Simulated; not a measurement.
**Li3Pb: properties at the relaxed cell**

One table from this session's results is given with a row withheld; the runs are named, their logs left out.

Method: DFT r2SCAN, scalar-relativistic, plane waves, PAW.

1 further run of the same task is left out (set aside as unsound or not needed).

**The structure to begin with**

The structure is cubic, space group Fm-3m (No. 225). The conventional cell has a = 6.667 Å, b = 6.667 Å, c = 6.667 Å, α = 90.00°, β = 90.00°, γ = 90.00°. Li (site symmetry m-3m) is surrounded by 8 Li at 2.89 Å. Li (site symmetry -43m) is surrounded by 4 Li at 2.89 Å and 4 Pb at 2.89 Å. Pb (site symmetry m-3m) has 8 Li at 2.89 Å in its first shell of neighbours.

As a file:

```
CELL_PARAMETERS angstrom
0.00000 3.33357 3.33357
3.33357 0.00000 3.33357
3.33357 3.33357 0.00000
ATOMIC_POSITIONS crystal
Li 0.50000 0.50000 0.50000
Li 0.25000 0.25000 0.25000
Li 0.75000 0.75000 0.75000
Pb 0.00000 0.00000 0.00000
```

It is the result of an earlier relaxation at this level (volume 18.52 Å³/atom; gap on the mesh: none (metal)).

Set-up of the first run:

The input, input.yaml:

```yaml
crystal:
  lattice:
    - [0.0, 3.3335707232, 3.3335707232]
    - [3.3335707232, 0.0, 3.3335707232]
    - [3.3335707232, 3.3335707232, 0.0]
  atoms:
    - { symbol: Li, position: [0.5, 0.5, 0.5] }
    - { symbol: Li, position: [0.25, 0.25, 0.25] }
    - { symbol: Li, position: [0.75, 0.75, 0.75] }
    - { symbol: Pb, position: [0.0, 0.0, 0.0] }
basis:
  ecutwfc: 500
kpoints:
  mp_grid: { grid: [12, 12, 12] }
  band_path:
    path:
      - [[0.0, 0.0, 0.0], [0.5, 0.0, 0.5], [0.625, 0.25, 0.625]]
      - [[0.375, 0.375, 0.75], [0.0, 0.0, 0.0], [0.5, 0.5, 0.5], [0.5, 0.25, 0.75], [0.5, 0.0, 0.5]]
    npoints: 14
hamiltonian:
  xc: r2scan
scf:
  occupations: { method: gaussian, width: 0.1 }
  n_extra_bands: 10
output:
  forces: true
  stress: true
  eigenvalues: true
  populations: true
  dos: { projected: true, de: 0.02, nscf_kmesh: { grid: [18, 18, 18] } }
  bader: true
  write_density: true
  write_potential: true
  elf: true
  volumetric_format: npy
```

Command:

```
$ dft run input.yaml --threads 1 --pin off --max-ram 2560MiB --backend cpu --events-out ev --progress --plain --runs-dir out
```

Steps of the session up to this table: Electronic structure at the relaxed geometry; The cell as listed, for comparison; Point at V/V0 = 0.97; Volume × 1.03; The cell scaled to 0.94 of its volume; Point at V/V0 = 1.06; Volume × 0.91; Volume × 1.10; Point at V/V0 = 0.88.

One of the session's tables, all rows but one given; the rest of the session is left out.

It belongs to the step «Fit of the equation of state». 

```
volume (Å³/atom)  energy above the lowest point (meV/atom)  pressure (GPa)
          16.300                                      27.9            4.46
          16.855                                      14.9            3.09
          17.411                                       6.3            1.91
          17.967                                       1.5            0.89
          18.522                                       0.0            0.02
          19.078                                       1.3           -0.74
          19.634                                         ?               ?
          20.375                                      13.2           -2.12
```

Estimate the missing values for volume (Å³/atom) = 19.634.

Worked estimate for «energy above the lowest point (meV/atom)». A straight line through the neighbours (19.078, 1.3) and (20.375, 13.2) gives 1.3 + (13.2 − 1.3) × (19.634 − 19.078) / (20.375 − 19.078) = 6.4; a parabola fitted to 3 rows on both sides gives 4.9.

**Answer.** energy above the lowest point (meV/atom): 5.0; pressure (GPa): -1.39. In «energy above the lowest point (meV/atom)» the line misses by +1.4 and the parabola by -0.1.

Wall times with 4 atoms in the input, where recorded: r2SCAN single point (9 runs), 11 to 60 s each; r2SCAN cell relaxation, 32 s. They ran on one thread of Arm Neoverse V2. This isn't a like-for-like benchmark. The hosts were shared, and the program was a development build.
